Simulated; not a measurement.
**Which way does SnS2 + SiSe2 ⇌ SnSe2 + SiS2 run?**

Plane-wave DFT with scalar-relativistic PAW potentials, cutoff 420 eV, Γ-centred meshes chosen by cell and gap, Gaussian smearing with energies taken to zero width. Every cell was relaxed (cell and atoms) in a run of its own, within the symmetry of its start. Functional: PBE.

Total energies hold large constants for each element; a whole number of eV per atom of each element is taken off below, which cancels in a balanced reaction.

| compound | lowest structure computed | structures tried | V (Å³/atom) | gap on mesh (eV) | E (eV per formula unit, common shift removed) |
| --- | --- | --- | --- | --- | --- |
| SnS2 | P6_3mc | 9 | 27.64 | 1.51 | -1.4851 |
| SiSe2 | Ibam | 6 | 36.79 | 2.26 | -1.3455 |
| SnSe2 | P-3m1 | 6 | 30.17 | 0.70 | -1.3974 |
| SiS2 | Ibam | 5 | 32.91 | 3.09 | -1.9766 |

Problem. Work out the reaction energy at 0 K.

Solution. ΔE = E(SnSe2) + E(SiS2) − E(SnS2) − E(SiSe2) = -0.543 eV, or -52 kJ per mole of reaction (-91 meV/atom). The right side is lower: Sn takes Se and Si takes S. All four are computed as solids; where they are solids at ordinary conditions entropy changes little. A lower structure that wasn't tried would shift the value, and mixed crystals may lie lower than either side. This functional puts SnS2 lowest in P6_3mc, which isn't its usual phase at room temperature.

Each cell of SiS2, SiSe2, SnS2, SnSe2 holds layers, chains or molecules, and where no dispersion correction was added their binding is poorly described.

Cost: 4 timed runs behind this (PBE cell relaxation; inputs of 3 to 6 atoms) needed 7.8 s to 9.5 min of wall time each, on 1 to 4 threads of various AMD EPYC, Arm Neoverse and Intel Xeon processors. Launch command of the longest: `dft run input.yaml --threads 1 --pin off --max-ram 2560MiB --backend cpu --events-out ev --progress --plain --runs-dir out`. The hosts were shared, so the times are rough. The program was a development build.
